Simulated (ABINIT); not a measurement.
# TiPbO3 (Pm-3m) in ABINIT: reference runs

Aim: a first look at TiPbO3 with PBE, on the cell as given.

Everything below comes from runs of ABINIT 10.8.3 (patched build). Logs are shortened: lines on timing, memory, paths and dates and some standing lists are left out, and cuts for length are marked. The log counts tension as positive stress, the text compression.

### Step 1. The crystal as given

Symmetry: Pm-3m, No. 221, cubic system. Conventional cell: a = 3.969 Å, b = 3.969 Å, c = 3.969 Å, α = 90.00°, β = 90.00°, γ = 90.00°. Around Pb (site symmetry m-3m) lie 12 O at 2.81 Å. Ti (site symmetry m-3m) is surrounded by 6 O at 1.98 Å. O (site symmetry 4/mmm) is surrounded by 2 Ti at 1.98 Å.

Measurements of this composition are mostly on another form, of space group No. 99.

### Step 2. Single point, PBE

Contents of run.abi:

```
pp_dirpath "./"
pseudos "Pb.GGA_PBE-JTH.xml, Ti.GGA_PBE-JTH.xml, O.GGA_PBE-JTH.xml"

acell 3.969049 3.969049 3.969049 Angstrom
rprim
     1.0000000000     0.0000000000     0.0000000000
     0.0000000000     1.0000000000     0.0000000000
     0.0000000000     0.0000000000     1.0000000000
ntypat 3
znucl 82 22 8
natom 5
typat 1 2 3 3 3
xred
     0.0000000000     0.0000000000     0.0000000000
     0.5000000000     0.5000000000     0.5000000000
     0.0000000000     0.5000000000     0.5000000000
     0.5000000000     0.5000000000     0.0000000000
     0.5000000000     0.0000000000     0.5000000000

ecut 23.0
pawecutdg 45.0
pawxcdev 0

kptopt 1
ngkpt 7 7 7
nshiftk 1
shiftk 0.0 0.0 0.0

ixc 11

nband 27
occopt 3
tsmear 0.05 eV

nstep 100
tolvrs 1.0e-9

iomode 3
prtwf 0
prtden 0
prteig 0
prtebands 0
```

Potentials or basis: JTH PAW PBE v2.0.

Launch:

```console
$ abinit run.abi > log 2>&1
```

run.abo:

```text
.Version 10.8.3 of ABINIT
 Symmetries : space group Pm -3 m (#221); Bravais cP (primitive cubic)
================================================================================
 Values of the parameters that define the memory need of the present run
     intxc =       0    ionmov =       0      iscf =      17    lmnmax =      18
     lnmax =       6     mgfft =      36  mpssoang =       3    mqgrid =    3001
     natom =       5  nloc_mem =       2    nspden =       1   nspinor =       1
    nsppol =       1      nsym =      48    n1xccc =       1    ntypat =       3
    occopt =       3   xclevel =       2
       mpw =        2248          nfft =       46656          nkpt =          20
 PAW method is used; the additional fine FFT grid is defined by:
   mgfftf=        48    nfftf =    110592
================================================================================
================================================================================

--------------------------------------------------------------------------------
------------- Echo of variables that govern the present computation ------------
--------------------------------------------------------------------------------
 -outvars: echo values of preprocessed input variables --------
            acell      7.5004155903E+00  7.5004155903E+00  7.5004155903E+00 Bohr
              amu      2.07200000E+02  4.78800000E+01  1.59994000E+01
             ecut      2.30000000E+01 Hartree
              ixc          11
         kptrlatt        7    0    0      0    7    0      0    0    7
          kptrlen      5.25029091E+01
            natom           5
            nband          27
            ngfft          36      36      36
          ngfftdg          48      48      48
             nkpt          20
            nstep         100
             nsym          48
           ntypat           3
           occopt           3
        pawecutdg      4.50000000E+01 Hartree
         pawxcdev           0
           prtden           0
        prtebands           0
           prteig           0
            prtwf           0
          spgroup         221
           tolvrs      1.00000000E-09
           tsmear      1.83746611E-03 Hartree
            typat      1  2  3  3  3
           useylm           1
           xangst      0.0000000000E+00  0.0000000000E+00  0.0000000000E+00
                       1.9845245000E+00  1.9845245000E+00  1.9845245000E+00
                       0.0000000000E+00  1.9845245000E+00  1.9845245000E+00
                       1.9845245000E+00  1.9845245000E+00  0.0000000000E+00
                       1.9845245000E+00  0.0000000000E+00  1.9845245000E+00
            xcart      0.0000000000E+00  0.0000000000E+00  0.0000000000E+00
                       3.7502077952E+00  3.7502077952E+00  3.7502077952E+00
                       0.0000000000E+00  3.7502077952E+00  3.7502077952E+00
                       3.7502077952E+00  3.7502077952E+00  0.0000000000E+00
                       3.7502077952E+00  0.0000000000E+00  3.7502077952E+00
             xred      0.0000000000E+00  0.0000000000E+00  0.0000000000E+00
                       5.0000000000E-01  5.0000000000E-01  5.0000000000E-01
                       0.0000000000E+00  5.0000000000E-01  5.0000000000E-01
                       5.0000000000E-01  5.0000000000E-01  0.0000000000E+00
                       5.0000000000E-01  0.0000000000E+00  5.0000000000E-01
            znucl       82.00000   22.00000    8.00000

================================================================================

 chkinp: Checking input parameters for consistency.

================================================================================
== DATASET  1 ==================================================================

--- !DatasetInfo
iteration_state: {dtset: 1, }
dimensions: {natom: 5, nkpt: 20, mband: 27, nsppol: 1, nspinor: 1, nspden: 1, mpw: 2248, }
cutoff_energies: {ecut:  23.0, pawecutdg:  45.0, }
electrons: {nelect:   4.40000000E+01, charge:   0.00000000E+00, occopt:   3.00000000E+00, tsmear:   1.83746611E-03, }
meta: {optdriver: 0, ionmov: 0, optcell: 0, iscf: 17, paral_kgb: 0, }
...

 Exchange-correlation functional for the present dataset will be:
  GGA: Perdew-Burke-Ernzerhof functional - ixc=11
  J.P.Perdew, K.Burke, M.Ernzerhof, PRL 77, 3865 (1996)

 Real(R)+Recip(G) space primitive vectors, cartesian coordinates (Bohr,Bohr^-1):
 R(1)=  7.5004156  0.0000000  0.0000000  G(1)=  0.1333259  0.0000000  0.0000000
 R(2)=  0.0000000  7.5004156  0.0000000  G(2)=  0.0000000  0.1333259  0.0000000
 R(3)=  0.0000000  0.0000000  7.5004156  G(3)=  0.0000000  0.0000000  0.1333259
 Unit cell volume ucvol=  4.2194513E+02 bohr^3
[... 121 lines left out ...]
 Integrated electronic density in atomic spheres:
 ------------------------------------------------
 Atom  Sphere_radius  Integrated_density
    1        2.40264         11.26837643
    2        2.30803         10.27901817
    3        1.41465          4.52476855
    4        1.41465          4.52476855
    5        1.41465          4.52476855

================================================================================

 ----iterations are completed or convergence reached----

 Mean square residual over all n,k,spin=   40.933E-07; max=  10.747E-04
 reduced coordinates (array xred) for    5 atoms
       0.000000000000      0.000000000000      0.000000000000
       0.500000000000      0.500000000000      0.500000000000
       0.000000000000      0.500000000000      0.500000000000
       0.500000000000      0.500000000000      0.000000000000
       0.500000000000      0.000000000000      0.500000000000
 rms dE/dt=  0.0000E+00; max dE/dt=  0.0000E+00; dE/dt below (all hartree)
    1       0.000000000000      0.000000000000      0.000000000000
    2       0.000000000000      0.000000000000      0.000000000000
    3       0.000000000000      0.000000000000      0.000000000000
    4       0.000000000000      0.000000000000      0.000000000000
    5       0.000000000000      0.000000000000      0.000000000000

 cartesian coordinates (angstrom) at end:
    1      0.00000000000000     0.00000000000000     0.00000000000000
    2      1.98452450000000     1.98452450000000     1.98452450000000
    3      0.00000000000000     1.98452450000000     1.98452450000000
    4      1.98452450000000     1.98452450000000     0.00000000000000
    5      1.98452450000000     0.00000000000000     1.98452450000000

 cartesian forces (hartree/bohr) at end:
    1     -0.00000000000000    -0.00000000000000    -0.00000000000000
    2     -0.00000000000000    -0.00000000000000    -0.00000000000000
    3     -0.00000000000000    -0.00000000000000    -0.00000000000000
    4     -0.00000000000000    -0.00000000000000    -0.00000000000000
    5     -0.00000000000000    -0.00000000000000    -0.00000000000000
 frms,max,avg= 0.0000000E+00 0.0000000E+00   0.000E+00  0.000E+00  0.000E+00 h/b

 cartesian forces (eV/Angstrom) at end:
    1     -0.00000000000000    -0.00000000000000    -0.00000000000000
    2     -0.00000000000000    -0.00000000000000    -0.00000000000000
    3     -0.00000000000000    -0.00000000000000    -0.00000000000000
    4     -0.00000000000000    -0.00000000000000    -0.00000000000000
    5     -0.00000000000000    -0.00000000000000    -0.00000000000000
 frms,max,avg= 0.0000000E+00 0.0000000E+00   0.000E+00  0.000E+00  0.000E+00 e/A
 length scales=  7.500415590308  7.500415590308  7.500415590308 bohr
              =  3.969049000000  3.969049000000  3.969049000000 angstroms
 Fermi (or HOMO) energy (hartree) =   0.25454   Average Vxc (hartree)=  -0.40204
 Eigenvalues (hartree) for nkpt=  20  k points:
 kpt#   1, nband= 27, wtk=  0.00292, kpt=  0.0000  0.0000  0.0000 (reduced coord)
  -1.86221   -0.98843   -0.98843   -0.98843   -0.42754   -0.38903   -0.38903   -0.34405
  -0.34405   -0.34405   -0.33902   -0.33902    0.00969    0.09002    0.09002    0.09002
   0.17633    0.17633    0.17633    0.19393    0.19393    0.19393    0.28912    0.28912
   0.28912    0.36500    0.36500
      occupation numbers for kpt#   1
   2.00000    2.00000    2.00000    2.00000    2.00000    2.00000    2.00000    2.00000
   2.00000    2.00000    2.00000    2.00000    2.00000    2.00000    2.00000    2.00000
   2.00000    2.00000    2.00000    2.00000    2.00000    2.00000    0.00000    0.00000
   0.00000    0.00000    0.00000
 prteigrs : prtvol=0 or 1, do not print more k-points.

--- !EnergyTerms
iteration_state     : {dtset: 1, }
comment             : Components of total free energy in Hartree
kinetic             :  3.54292679232576E+01
hartree             :  3.84333749599876E+01
xc                  : -1.46528307943528E+01
Ewald energy        : -1.33420474578026E+02
psp_core            :  6.55040950804981E+00
local_psp           : -1.26335801576563E+02
PAW spherical_terms :  2.55073785461646E+01
internal            : -1.68488676011482E+02
'-kT*entropy'       : -5.75126492743154E-11
total_energy        : -1.68488676011540E+02
total_energy_eV     : -4.58481044102396E+03
...

--- !EnergyTermsDC
iteration_state     : {dtset: 1, }
comment             : '"Double-counting" decomposition of free energy'
band_energy         : -1.30341668548549E+01
Ewald energy        : -1.33420474578026E+02
psp_core            :  6.55040950804981E+00
xc_dc               : -3.52099440277092E+01
PAW spherical_terms :  6.62549151058208E+00
internal            : -1.68488684441958E+02
'-kT*entropy'       : -5.75126492743154E-11
total_energy_dc     : -1.68488684442015E+02
total_energy_dc_eV  : -4.58481067042889E+03
...

--- !EnergyTermsWithPAWCore
iteration_state     : {dtset: 1, }
comment             : 'Components of total free energy, including PAW core contributions'
Total energy        : -2.19618186207423E+04
Total energy DC     : -2.19618186291728E+04
Total energy (eV)   : -5.97611529153197E+05
Total energy DC (eV): -5.97611529382602E+05
...

 Cartesian components of stress tensor (hartree/bohr^3)
  sigma(1 1)=  1.05396947E-05  sigma(3 2)=  0.00000000E+00
  sigma(2 2)=  1.05396947E-05  sigma(3 1)=  0.00000000E+00
  sigma(3 3)=  1.05396947E-05  sigma(2 1)=  0.00000000E+00

-Cartesian components of stress tensor (GPa)         [Pressure= -3.1009E-01 GPa]
- sigma(1 1)=  3.10088525E-01  sigma(3 2)=  0.00000000E+00
- sigma(2 2)=  3.10088525E-01  sigma(3 1)=  0.00000000E+00
- sigma(3 3)=  3.10088525E-01  sigma(2 1)=  0.00000000E+00

== END DATASET(S) ==============================================================
================================================================================

 -outvars: echo values of variables after computation  --------
            acell      7.5004155903E+00  7.5004155903E+00  7.5004155903E+00 Bohr
           etotal     -1.6848868444E+02
            fcart     -0.0000000000E+00 -0.0000000000E+00 -0.0000000000E+00
                      -0.0000000000E+00 -0.0000000000E+00 -0.0000000000E+00
                      -0.0000000000E+00 -0.0000000000E+00 -0.0000000000E+00
                      -0.0000000000E+00 -0.0000000000E+00 -0.0000000000E+00
                      -0.0000000000E+00 -0.0000000000E+00 -0.0000000000E+00
           strten      1.0539694735E-05  1.0539694735E-05  1.0539694735E-05
                       0.0000000000E+00  0.0000000000E+00  0.0000000000E+00
           xangst      0.0000000000E+00  0.0000000000E+00  0.0000000000E+00
                       1.9845245000E+00  1.9845245000E+00  1.9845245000E+00
                       0.0000000000E+00  1.9845245000E+00  1.9845245000E+00
                       1.9845245000E+00  1.9845245000E+00  0.0000000000E+00
                       1.9845245000E+00  0.0000000000E+00  1.9845245000E+00
             xred      0.0000000000E+00  0.0000000000E+00  0.0000000000E+00
                       5.0000000000E-01  5.0000000000E-01  5.0000000000E-01
                       0.0000000000E+00  5.0000000000E-01  5.0000000000E-01
                       5.0000000000E-01  5.0000000000E-01  0.0000000000E+00
                       5.0000000000E-01  0.0000000000E+00  5.0000000000E-01
 Calculation completed.
```

Wall time 83 s (1 thread of Arm Neoverse V2, shared host); peak memory 0.15 GiB.

What came out:

| Property | Result |
| --- | --- |
| Free energy | -4584.8107 eV |
| Pressure | -0.3 GPa |
| Band gap on the k mesh | 1.85 eV, indirect (least direct gap 1.85 eV) |
| Valence electrons inside the program's atomic spheres | Pb 11.27; Ti 10.28; O 4.52 |

Caveat: spin-orbit coupling is left out, which as a rule narrows the gap of such compounds by several tenths of an eV; an odd mesh through Γ misses points on the zone boundary, where band edges often lie.
